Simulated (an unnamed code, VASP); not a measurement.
TiSe2: VASP and the unnamed code over several settings

```xyz
3
Lattice="3.6054 0.0000 0.0000 -1.8027 3.1223 0.0000 0.0000 0.0000 6.1218" Properties=species:S:1:pos:R:3 pbc="T T T"
Se    1.8027    1.0408    4.5595
Se    0.0000    2.0816    1.5623
Ti    0.0000    0.0000    0.0000
```

Change from the starting cell: volume scaled by 1.06.

Single points on this cell with VASP 6.6.1 and the unnamed code. Each row is one pair of runs. Alike in all rows: spin: off; k mesh: 9 × 9 × 5; smearing: fermi-dirac, width 0.05 eV; VASP's potentials, cutoff: VASP PAW PBE potentials, release 64 (Se, Ti_sv), 520 eV.

| level | unnamed code's potentials, cutoff | gap on the k mesh at the Fermi level (eV), VASP | gap on the k mesh at the Fermi level (eV), the unnamed code | pressure (GPa), VASP | pressure (GPa), the unnamed code | largest component of the traceless stress (GPa), VASP | largest component of the traceless stress (GPa), the unnamed code |
| --- | --- | --- | --- | --- | --- | --- | --- |
| PBE | unnamed-code PAW, 420 eV | none | none | -2.9 | -3.0 | 0.71 | 0.71 |
| PBE | JTH PAW, 1230 eV | none | none | -2.9 | -2.9 | 0.71 | 0.71 |
| PBE | PseudoDojo standard (PBE files), 1170 eV | none | none | -2.9 | -3.0 | 0.71 | 0.66 |
| PBEsol | unnamed-code PAW, 420 eV | none | none | -6.2 | -6.4 | 0.84 | 0.84 |

Pressure (GPa): the two programs differ by at most 0.12; largest component of the traceless stress (GPa): the two programs differ by at most 0.05.

A gap of «none» marks a metal or a gap that the smearing closes.

Caveats: this functional lacks dispersion, which binds the layers, so the pressure and a relaxed spacing across them are unreliable (some rows); the PAW data sets were made with another functional, which shifts forces and pressure a little (VASP); the PAW data sets come from PBE, with cores solved anew for the run's functional, which leaves a small shift of forces and pressure (unnamed code).

Wall times: PBEsol single point in the unnamed code, 3.9 s on 2 threads; PBE single point in the unnamed code (3 runs), 5 to 12 s each on 1 to 2 threads. They ran on various AMD EPYC, Arm Neoverse and Intel Xeon processors. The hosts were shared, so the times are rough. The unnamed code was a development build.
